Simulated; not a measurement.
# AgI (Iodargyrite) (P6_3mc): notebook

Runs on AgI (Iodargyrite). Level: LDA. Tasks: single point, equation of state.

Program: an electronic-structure code. These are calculated values, not measurements. Logs are shortened: lines on timing, memory, paths and dates and some standing lists are left out, and cuts for length are marked.

### Step 1. The structure

Symmetry: P6_3mc, No. 186, hexagonal system. The conventional cell has a = 4.590 Å, b = 4.590 Å, c = 7.520 Å, α = 90.00°, β = 90.00°, γ = 120.00°. I (site symmetry 3m) is surrounded by 4 Ag at 2.78 to 2.82 Å. Ag (site symmetry 3m) has 4 I at 2.78 to 2.82 Å as nearest neighbours.

### Step 2. Single point, LDA, 32.24 Å³/atom (volume scaled by 0.94)

File input.yaml:

```yaml
crystal:
  lattice:
    - [4.496300239, 0.0, 0.0]
    - [-2.2481501195, 3.89391023, 0.0]
    - [0.0, 0.0, 7.3664875375]
  atoms:
    - { symbol: I, position: [0.3333333333, 0.6666666667, 0.5] }
    - { symbol: I, position: [0.6666666667, 0.3333333333, 0.0] }
    - { symbol: Ag, position: [0.3333333333, 0.6666666667, 0.13] }
    - { symbol: Ag, position: [0.6666666667, 0.3333333333, 0.63] }
kpoints:
  mp_grid: { grid: [7, 7, 4] }
scf:
  occupations: { method: fermi_dirac, width: 0.05 }
hamiltonian:
  xc: lda
  pseudopotentials: { kind: all_electron, lapw: { basis_error: 0.002 } }
output:
  forces: true
  stress: true
  eigenvalues: true
```

Potentials or basis: all-electron LAPW, scalar-relativistic.

Command:

```
dft run input.yaml --threads 2 --pin off --max-ram 6144MiB --backend cpu --events-out ev --progress --plain --runs-dir out
```

Log:

```text
Warning: RAYON_NUM_THREADS=2 ignored (pool sized by the plan → 2); use --threads N
LAPW: plane waves up to 8.078 Å⁻¹, error target 2.0e-3 eV per atom; small_component_spin mean_spin; Ag in spheres of 1.378 Å, 19 of its electrons in bands, Dirac shells []; I in spheres of 1.348 Å, 25 of its electrons in bands, Dirac shells [] (how accurate: hamiltonian.pseudopotentials.lapw.basis_error, Limitations)
Engine: dft, aarch64-unknown-linux-gnu
Pseudopotentials: kind: all_electron
Pseudopotential: I, LAPW, valence charge 25, lapw/all_electron/scalar/gaussian/I, Koelling and Harmon's equation, gaussian nucleus
Pseudopotential: Ag, LAPW, valence charge 19, lapw/all_electron/scalar/gaussian/Ag, Koelling and Harmon's equation, gaussian nucleus
Functional definition: SPW92
  exchange = slater_x
  correlation = pw_c
Crystal: 4 atoms, lattice volume = 128.974 Å³
Basis set: ecut = 248.59037693646675 eV, 1129 PW (Γ), exchange–correlation at level 2
Bands: 53, of which v1, the nominal top of the filled ones, is band 44 counted from 1 (43 counted from 0)
Symmetry: 12 space group operations
Space group: P63mc (ITA 186), of the structure as read, at distance tolerance 5.1e-5 Å
k-points: 24 of 196 (time reversal used)
Non-local potential: I, projectors of the file, none
Non-local potential: Ag, projectors of the file, none
Initial density: superposition of atomic densities (chi_scale 0.1, normalization cell, long waves kept (reshape's long-wave potential 0.00 eV rms))
Initial wavefunctions: plane waves of lowest kinetic energy (no species holds an atomic orbital)
Functional: x = slater, c = lda
iter 1 solved again at ethr=2.40e-4 eV; its pass at ethr=1.00e-1 eV (dr2=2.11e-1 eV) is discarded
SCF iter   1: F=—  HF=-676018.920739 eV  |F-HF|=—  |Δ(HF+E_count)|=         —  Δρ=1.20e-2  dr2=2.15e-1  ethr=2.40e-4  ⟨swp⟩=3.2  Hψ=8478  notcnv=0
preconditioner: auto → Resta (q_TF=auto, 2.560 Å⁻¹)  ε∞=5.0  [insulator: Δε(μ)=0.920 eV  Ē_g=9.853 eV  σ=0.050 eV  W_gap=1.00  n_scr=36 (ndim 8)  ℏωp=19.6 eV  f_vac=0.231  D(μ)=0.00/eV (n_scr^D=0)  ε∞_Penn≈5.0]
SCF iter   2: F=—  HF=-676018.744767 eV  |F-HF|=—  |Δ(HF+E_count)|=   1.76e-1  Δρ=5.15e-3  dr2=3.65e-2  ethr=2.40e-4  ⟨swp⟩=3.0  Hψ=4174  notcnv=0
SCF iter   3: F=—  HF=-676018.696030 eV  |F-HF|=—  |Δ(HF+E_count)|=   4.87e-2  Δρ=4.36e-3  dr2=2.72e-2  ethr=4.15e-5  ⟨swp⟩=3.0  Hψ=3791  notcnv=0
iter 4 solved again at ethr=2.66e-6 eV; its pass at ethr=3.10e-5 eV (dr2=2.34e-3 eV) is discarded
SCF iter   4: F=—  HF=-676018.688358 eV  |F-HF|=—  |Δ(HF+E_count)|=   7.67e-3  Δρ=1.14e-3  dr2=2.34e-3  ethr=2.66e-6  ⟨swp⟩=2.0  Hψ=6240  notcnv=0
SCF iter   5: F=—  HF=-676018.688119 eV  |F-HF|=—  |Δ(HF+E_count)|=   2.39e-4  Δρ=2.17e-4  dr2=1.46e-4  ethr=2.65e-6  ⟨swp⟩=2.0  Hψ=3648  notcnv=0
SCF iter   6: F=—  HF=-676018.688099 eV  |F-HF|=—  |Δ(HF+E_count)|=   2.06e-5  Δρ=1.06e-4  dr2=2.17e-5  ethr=1.66e-7  ⟨swp⟩=2.0  Hψ=3648  notcnv=0
SCF iter   7: F=—  HF=-676018.688110 eV  |F-HF|=—  |Δ(HF+E_count)|=   1.16e-5  Δρ=3.98e-5  dr2=3.99e-6  ethr=2.47e-8  ⟨swp⟩=2.0  Hψ=3649  notcnv=0
SCF iter   8: F=—  HF=-676018.688114 eV  |F-HF|=—  |Δ(HF+E_count)|=   3.36e-6  Δρ=8.25e-6  dr2=2.12e-7  ethr=4.54e-9  ⟨swp⟩=3.0  Hψ=3744  notcnv=0
SCF iter   9: F=-676018.688114 eV  HF=-676018.688114 eV  |F-HF|=7.92e-9  |Δ(HF+E_count)|=   1.02e-7  Δρ=3.08e-6  dr2=2.26e-8  ethr=2.41e-10  ⟨swp⟩=3.0  Hψ=3723  notcnv=0
SCF 1 converged in 9 iterations: F = -676018.688114 eV  dr2 = 2.26e-8
SCF converged after 9 iterations
Free energy (F): -676018.688114 eV
Harris-Foulkes:  -676018.688114 eV  (|F-HF|=7.92e-9)
Internal energy: -676018.688113 eV  (E = F + TS)
E sigma→0 (E₀):  -676018.688114 eV
Entropy (-TS):   -0.000000 eV (-0.000 meV/atom)
Fermi energy:    9.362489 eV
--- Per-component energies (eV) ---
  E_band       = -3454.226082
  E_kinetic    = 711584.542866
  E_xc         = -17429.038071
  E_electrostatic = -1370174.192909  (all electrons and nuclei)
  E_smearing   = -0.000000  (= −TS)
  E_closure    = 0.000000  (closes the sum)
  E_atoms      = -676006.475339  (free atoms, spherical and without spin; not in F)
  Σ components = -676018.688114   (vs F -676018.688114, Δ=0.00e0)
  Basis errors (estimates in eV, not in F): energy 8.1e-4 per atom: plane waves 7.7e-4 (4.6e-4 summed), levels above the bands 7.5e-69, relativity 7.8e-9, radial functions 3.7e-5, core shells 1.8e-6; eigenvalues (radial functions only) 1.5e-6; not estimated: angular momenta, meshes, grids; target (lapw.basis_error) 2.0e-3; muffin-tin radii Ag 1.378 Å, I 1.348 Å
--- Forces (eV/Å), atoms counted from 1 ---
  atom   1  I     -0.00000000     0.00000000     0.09867451
  atom   2  I      0.00000000    -0.00000000     0.09867451
  atom   3  Ag    -0.00000000     0.00000000    -0.09867953
  atom   4  Ag    -0.00000000    -0.00000000    -0.09867953
  max |Σ_I F_I| component: 1.00e-5 eV/Å
--- Stress (GPa, compression-positive) ---
       -0.547458       0.000000       0.000000
        0.000000      -0.547458       0.000000
        0.000000       0.000000       0.138564
  P = ⅓ Tr σ = -0.3188 GPa (-3.188 kbar)
--- Band table (eV; the first three rows and the last of 24) ---
  k-point 0: bands = ["-165.9008", "-165.9008", "-113.0975", "-113.0975", "-113.0916", "-113.0916", "-113.0916", "-113.0916", "-81.8707", "-81.8707", "-45.4644", "-45.4642", "-45.4550", "-45.4550", "-45.4550", "-45.4550", "-36.1801", "-36.1796", "-36.1751", "-36.1751", "-36.1750", "-36.1750", "-36.1691", "-36.1691", "-36.1689", "-36.1689", "-4.4708", "-4.1196", "4.1292", "4.1348", "4.2121", "4.2121", "4.3874", "4.3874", "5.3490", "5.3490", "5.4534", "5.4534", "5.5455", "7.9350", "7.9350", "8.7357", "8.7852", "8.7852", "9.8820", "11.2303", "14.3530", "14.3530", "14.4904", "15.3521", "15.3521", "16.0437", "17.3133"]
  k-point 1: bands = ["-165.9008", "-165.9008", "-113.0975", "-113.0975", "-113.0916", "-113.0916", "-113.0916", "-113.0916", "-81.8707", "-81.8707", "-45.4643", "-45.4642", "-45.4550", "-45.4550", "-45.4550", "-45.4550", "-36.1800", "-36.1797", "-36.1751", "-36.1751", "-36.1751", "-36.1751", "-36.1690", "-36.1690", "-36.1690", "-36.1690", "-4.4218", "-4.1736", "4.0531", "4.0823", "4.2314", "4.2314", "4.3543", "4.3543", "5.3694", "5.3694", "5.4445", "5.4445", "5.9612", "7.9630", "8.0512", "8.0512", "8.6511", "8.6511", "10.6363", "11.2799", "14.1309", "14.4318", "14.4318", "15.1088", "15.1088", "15.3619", "17.3387"]
  k-point 2: bands = ["-165.9008", "-165.9008", "-113.0975", "-113.0975", "-113.0916", "-113.0916", "-113.0916", "-113.0916", "-81.8707", "-81.8707", "-45.4643", "-45.4643", "-45.4550", "-45.4550", "-45.4550", "-45.4550", "-36.1799", "-36.1799", "-36.1751", "-36.1751", "-36.1751", "-36.1751", "-36.1690", "-36.1690", "-36.1690", "-36.1690", "-4.3002", "-4.3002", "4.0154", "4.0154", "4.2862", "4.2862", "4.2862", "4.2862", "5.4125", "5.4125", "5.4125", "5.4125", "6.8844", "6.8844", "8.3424", "8.3424", "8.3424", "8.3424", "11.2675", "11.2675", "14.2840", "14.2840", "14.6989", "14.6989", "14.6989", "14.6989", "17.7970"]
  k-point 23: bands = ["-165.9008", "-165.9008", "-113.0975", "-113.0975", "-113.0916", "-113.0916", "-113.0916", "-113.0916", "-81.8707", "-81.8707", "-45.4643", "-45.4643", "-45.4552", "-45.4552", "-45.4551", "-45.4551", "-36.1798", "-36.1798", "-36.1753", "-36.1753", "-36.1751", "-36.1751", "-36.1690", "-36.1690", "-36.1689", "-36.1689", "-4.0458", "-4.0458", "4.0626", "4.0626", "4.3579", "4.3579", "4.6163", "4.6163", "5.3712", "5.3712", "5.5917", "5.5917", "5.8001", "5.8001", "6.7168", "6.7168", "7.4952", "7.4952", "12.5219", "12.5219", "14.1488", "14.1488", "14.6652", "14.6652", "16.2800", "16.2800", "17.9129"]
```

Run time: 33 s. Hardware: 2 threads of Arm Neoverse V2, shared host; peak memory 0.48 GiB.

Results:

- Free energy: -676018.6881 eV
- Pressure: -0.3 GPa
- Largest force: 0.099 eV/Å
- Band gap on the k mesh: 1.10 eV, direct

Caveat: spin-orbit coupling is left out, which moves the levels of the heavy elements.

### Step 3. Single point, LDA, 32.93 Å³/atom (volume scaled by 0.96)

Changes to input.yaml since step 2:

```diff
@@ -2,5 +2,5 @@
   lattice:
-    - [4.496300239, 0.0, 0.0]
-    - [-2.2481501195, 3.89391023, 0.0]
-    - [0.0, 0.0, 7.3664875375]
+    - [4.5279653685, 0.0, 0.0]
+    - [-2.2639826842, 3.9213330366, 0.0]
+    - [0.0, 0.0, 7.4183659196]
   atoms:
```

Potentials or basis: all-electron LAPW, scalar-relativistic.

Command:

```
dft run input.yaml --threads 2 --pin off --max-ram 6144MiB --backend cpu --events-out ev --progress --plain --runs-dir out
```

Run time: 30 s. Hardware: 2 threads of Arm Neoverse V2, shared host; peak memory 0.48 GiB.

The run converged. Its results:

```
Free energy            : -676018.6757 eV
Pressure               : -1.1 GPa
Largest force          : 0.091 eV/Å
Band gap on the k mesh : 1.09 eV, direct
```

Caveat: spin-orbit coupling is left out, which moves the levels of the heavy elements.

### Step 4. Single point, LDA, 33.62 Å³/atom (volume scaled by 0.98)

Changes to input.yaml since step 3:

```diff
@@ -2,5 +2,5 @@
   lattice:
-    - [4.5279653685, 0.0, 0.0]
-    - [-2.2639826842, 3.9213330366, 0.0]
-    - [0.0, 0.0, 7.4183659196]
+    - [4.5591937027, 0.0, 0.0]
+    - [-2.2795968513, 3.9483775673, 0.0]
+    - [0.0, 0.0, 7.4695286806]
   atoms:
```

Command:

```
dft run input.yaml --threads 2 --pin off --max-ram 6144MiB --backend cpu --events-out ev --progress --plain --runs-dir out
```

It took 32 s on 2 threads of Arm Neoverse V2, shared host; peak memory 0.47 GiB.

It converged, with:

- Free energy: -676018.6507 eV
- Pressure: -1.8 GPa
- Largest force: 0.084 eV/Å
- Band gap on the k mesh: 1.09 eV, direct

Caveat: spin-orbit coupling is left out, which moves the levels of the heavy elements.

### Step 5. Single point, LDA, 34.30 Å³/atom

Changes to input.yaml since step 4:

```diff
@@ -2,5 +2,5 @@
   lattice:
-    - [4.5591937027, 0.0, 0.0]
-    - [-2.2795968513, 3.9483775673, 0.0]
-    - [0.0, 0.0, 7.4695286806]
+    - [4.59, 0.0, 0.0]
+    - [-2.295, 3.9750566034, 0.0]
+    - [0.0, 0.0, 7.52]
   atoms:
```

Command:

```
dft run input.yaml --threads 2 --pin off --max-ram 6144MiB --backend cpu --events-out ev --progress --plain --runs-dir out
```

Run time: 31 s. Hardware: 2 threads of Arm Neoverse V2, shared host; peak memory 0.48 GiB.

The run converged. Its results:

```
Free energy            : -676018.6147 eV
Pressure               : -2.4 GPa
Largest force          : 0.077 eV/Å
Band gap on the k mesh : 1.09 eV, direct
```

Caveat: spin-orbit coupling is left out, which moves the levels of the heavy elements.

### Step 6. Single point, LDA, 34.99 Å³/atom (volume scaled by 1.02)

Changes to input.yaml since step 5:

```diff
@@ -2,5 +2,5 @@
   lattice:
-    - [4.59, 0.0, 0.0]
-    - [-2.295, 3.9750566034, 0.0]
-    - [0.0, 0.0, 7.52]
+    - [4.6203982369, 0.0, 0.0]
+    - [-2.3101991184, 4.0013822488, 0.0]
+    - [0.0, 0.0, 7.5698027759]
   atoms:
```

Potentials or basis: all-electron LAPW, scalar-relativistic.

Command:

```
dft run input.yaml --threads 2 --pin off --max-ram 6144MiB --backend cpu --events-out ev --progress --plain --runs-dir out
```

Wall time 30 s (2 threads of Arm Neoverse V2, shared host); peak memory 0.48 GiB.

Results (log left out):

| Property | Result |
| --- | --- |
| Free energy | -676018.5692 eV |
| Pressure | -2.9 GPa |
| Largest force | 0.070 eV/Å |
| Band gap on the k mesh | 1.09 eV, direct |

Caveat: spin-orbit coupling is left out, which moves the levels of the heavy elements.

### Step 7. Single point, LDA, 35.67 Å³/atom (volume scaled by 1.04)

Changes to input.yaml since step 6:

```diff
@@ -2,5 +2,5 @@
   lattice:
-    - [4.6203982369, 0.0, 0.0]
-    - [-2.3101991184, 4.0013822488, 0.0]
-    - [0.0, 0.0, 7.5698027759]
+    - [4.6504016635, 0.0, 0.0]
+    - [-2.3252008318, 4.0273659785, 0.0]
+    - [0.0, 0.0, 7.6189587167]
   atoms:
```

Command:

```
dft run input.yaml --threads 2 --pin off --max-ram 6144MiB --backend cpu --events-out ev --progress --plain --runs-dir out
```

It took 31 s on 2 threads of Arm Neoverse V2, shared host; peak memory 0.47 GiB.

It converged, with:

| Quantity | Value |
| --- | --- |
| Free energy | -676018.5153 eV |
| Pressure | -3.4 GPa |
| Largest force | 0.064 eV/Å |
| Band gap on the k mesh | 1.09 eV, direct |

Caveat: spin-orbit coupling is left out, which moves the levels of the heavy elements.

### Step 8. Single point, LDA, 36.36 Å³/atom (volume scaled by 1.06)

Changes to input.yaml since step 7:

```diff
@@ -2,5 +2,5 @@
   lattice:
-    - [4.6504016635, 0.0, 0.0]
-    - [-2.3252008318, 4.0273659785, 0.0]
-    - [0.0, 0.0, 7.6189587167]
+    - [4.6800228549, 0.0, 0.0]
+    - [-2.3400114275, 4.0530186827, 0.0]
+    - [0.0, 0.0, 7.6674884246]
   atoms:
```

Command:

```
dft run input.yaml --threads 2 --pin off --max-ram 6144MiB --backend cpu --events-out ev --progress --plain --runs-dir out
```

It took 30 s on 2 threads of Arm Neoverse V2, shared host; peak memory 0.47 GiB.

It converged, with:

```yaml
Free_energy: -676018.4543 eV
Pressure: -3.8 GPa
Largest_force: 0.059 eV/Å
Band_gap_on_the_k_mesh: 1.09 eV, direct
```

Caveat: spin-orbit coupling is left out, which moves the levels of the heavy elements.

### Step 9. Equation of state, LDA

Potentials or basis: all-electron LAPW, scalar-relativistic.

This step only gathers the single runs of the series.

What came out:

```
Equilibrium volume                        : 31.98 Å³/atom (rough: see the caveat)
Bulk modulus at fixed shape and positions : 41 GPa (rough)
```

Energy against volume, from the lowest point:
| volume (Å³/atom) | energy (meV/atom) |
| --- | --- |
| 32.243 | 0.00 |
| 32.929 | 3.11 |
| 33.616 | 9.36 |
| 34.302 | 18.35 |
| 34.988 | 29.73 |
| 35.674 | 43.19 |
| 36.360 | 58.46 |

Caveat: the minimum lies near or beyond the end of the volumes run; the cell was scaled at fixed shape and fractional positions, which overstates the stiffness of a crystal with free parameters, most of all of layers and chains.
